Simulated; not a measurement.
The system is GdSe2.

```
Gd Se
1.0
     4.09072    0.00000    0.00000
     0.00000    4.09072    0.00000
     0.00000    0.00000    8.39537
Gd Se
2 4
Direct
  0.50000 0.00000 0.27395
  0.00000 0.50000 0.72605
  0.50000 0.00000 0.63137
  0.00000 0.50000 0.36863
  0.50000 0.50000 0.00000
  0.00000 0.00000 0.00000
```

The cell comes from a database or a generator and needn't be the stable form of this composition.

| Quantity | Value |
| --- | --- |
| Program | unnamed code |
| Task | single point |
| Functional | PBE |
| Potentials or basis | built-in PAW |
| Cutoff | 420 eV (not typed: the program's choice for these potentials) |
| k mesh | 7 × 7 × 3 |
| Occupations | fermi-dirac, width 0.05 eV |
| Spin | collinear spin, ferromagnetic start |
| Starting moments | [7.0, 7.0, 0.0, 0.0, 0.0, 0.0] μB |

On this cell: pressure 0.6 GPa; largest force 0.084 eV/Å; net moment 13.94 μB per cell; site moments Gd +6.90; Se -0.01 μB; band gap on the k mesh none (metal or under the smearing width).

The same run follows on a disturbed copy (atoms moved at random, drawn with an rms of 0.05 Å):

```
CELL_PARAMETERS angstrom
4.09072 0.00000 0.00000
0.00000 4.09072 0.00000
0.00000 0.00000 8.39537
ATOMIC_POSITIONS crystal
Gd 0.49338 0.99755 0.27531
Gd 0.00525 0.48966 0.72913
Se 0.49068 0.98588 0.63384
Se 0.99575 0.49615 0.36588
Se 0.49985 0.49598 0.99903
Se 0.00487 0.00836 0.00239
```

Q: What changes?

A: The energy (extrapolated to zero smearing) moves by +4.7 meV/atom; pressure 0.6 GPa; largest force 0.425 eV/Å; net moment 13.94 μB per cell; site moments Gd +6.90; Se -0.01 μB; band gap on the k mesh none (metal or under the smearing width).

Forces in eV/Å, atoms in the order of the input:
```
Gd   0.083 -0.026  0.064
Gd  -0.192  0.058 -0.237
Se   0.204  0.105 -0.056
Se  -0.037 -0.008  0.175
Se   0.126  0.242  0.144
Se  -0.184 -0.371 -0.091
```

Stress tensor (GPa, compression positive):
```
 0.50  0.03  0.04
 0.03  0.41 -0.12
 0.04 -0.12  1.03
```

Caveats: spin-orbit coupling is left out, which moves the levels of the heavy elements; without U or exact exchange the f levels are misplaced, which can shift volumes.

Run times: of two timed runs behind this (PBE single point; inputs of 6 atoms), the shorter took 12 s of wall time and the longer 1.8 min, on 2 threads of Intel Xeon Platinum 8581C (Emerald Rapids). Launch command: `dft run input.yaml --threads 2 --pin off --max-ram 5120MiB --backend cpu --events-out ev --progress --plain --runs-dir out`. The hosts were shared, and the program was a development build.
